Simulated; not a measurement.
# NiO2: how the settings move a single-point run

How sensitive is a single-point run of NiO2 to its settings? A reference run comes first, then one run with altered input.

Computed with an electronic-structure code (reference: DFT, PBE, PAW with the program's default frozen-core files, scalar-relativistic, unless a step's input says otherwise).

## 1. The structure to begin with

The structure is trigonal, space group R-3m (No. 166). Conventional cell: a = 2.490 Å, b = 2.490 Å, c = 18.578 Å, α = 90.00°, β = 90.00°, γ = 120.00°. Around Ni (site symmetry -3m) lie 6 O at 1.67 Å. Around O (site symmetry 3m) lie 3 Ni at 1.67 Å.

As a file:

```
CELL_PARAMETERS angstrom
1.24496 0.71878 6.19250
-1.24496 0.71878 6.19250
0.00000 -1.43755 6.19250
ATOMIC_POSITIONS crystal
Ni 0.00000 0.00000 0.00000
O 0.62121 0.62121 0.62121
O 0.37879 0.37879 0.37879
```

## 2. Baseline

input.yaml reads:

```yaml
crystal:
  lattice:
    - [1.2449558591, 0.7187756004, 6.1925042231]
    - [-1.2449558591, 0.7187756004, 6.1925042231]
    - [0.0, -1.4375512007, 6.1925042231]
  atoms:
    - { symbol: Ni, position: [0.0, 0.0, 0.0], spin: 1.5 }
    - { symbol: O, position: [0.621211, 0.621211, 0.621211] }
    - { symbol: O, position: [0.378789, 0.378789, 0.378789] }
magnetization:
  spin_polarized: true
kpoints:
  mp_grid: { grid: [10, 10, 10] }
scf:
  occupations: { method: fermi_dirac, width: 0.02 }
hamiltonian:
  xc: pbe
  pseudopotentials: { kind: paw }
output:
  forces: true
  stress: true
  eigenvalues: true
  populations: true
  write_density: true
  write_potential: true
  elf: true
  volumetric_format: npy
```

Launch:

```
dft run input.yaml --threads 2 --pin off --max-ram 6144MiB --backend cpu --events-out ev --progress --plain --runs-dir out
```

## 3. Changed: occupations.method methfessel_paxton, occupations.width 0.005

Changes to input.yaml since step 2:

```diff
@@ -14,3 +14,3 @@
 scf:
-  occupations: { method: fermi_dirac, width: 0.02 }
+  occupations: { method: methfessel_paxton, width: 0.005 }
 hamiltonian:
@@ -23,5 +23 @@
   populations: true
-  write_density: true
-  write_potential: true
-  elf: true
-  volumetric_format: npy
```

Before running it: what results should come out? Wanted: for each run, ending; energy change; pressure; gap; force.

**Answer**, as computed:

| run | ending | energy change | pressure (GPa) | gap (eV) | force (eV/Å) | cycles | time |
| --- | --- | --- | --- | --- | --- | --- | --- |
| reference | converged | 0 | 100.6 | 2.16 | 8.35 | 12 | 4.8 s |
| 1: occupations.method methfessel_paxton, occupations.width 0.005 | converged | 0.0 meV/atom (σ→0) | 100.6 | 2.16 | 8.35 | 13 | 4.3 s |

Times don't compare one to one where runs were asked for different outputs or read a saved state (see the inputs); cycles may leave out searches for a lower state.

Residual by cycle in the longest SCF loop of each run; runs are numbered as in the table. The quantity is the density residual dr2, in eV.

| cycle | reference | run 1 |
| --- | --- | --- |
| 1 | 1.85 | 1.85 |
| 2 | 0.771 | 0.772 |
| 3 | 6.18 | 6.21 |
| 4 | 0.0908 | 0.0891 |
| 5 | 0.0106 | 0.0108 |
| 6 | 3.5e-4 | 3.5e-4 |
| 8 | 3.0e-6 | 4.4e-6 |
| 9 | 3.3e-7 | 4.1e-5 |
| 10 | 6.2e-9 | 7.5e-7 |
| 11 | 8.0e-10 | 1.6e-8 |
| 12 | 5.2e-10 | 4.4e-10 |
| 13 | - | 2.4e-10 |

What this shows: The changed input (smearing) leaves the energy the same to the digits printed. The structure is not at rest: the sound run finds 101 GPa, so these are no properties of the relaxed crystal. 

These are semilocal Kohn-Sham gaps, which aren't the measured quantity. Such gaps usually fall short of the measured ones.

Time and hardware: of two timed runs behind this (inputs of 3 atoms), the shorter took 4.3 s of wall time and the longer 4.8 s, on 2 threads of Intel Xeon 6975P-C (Granite Rapids). The hosts were shared, and the program was a development build.
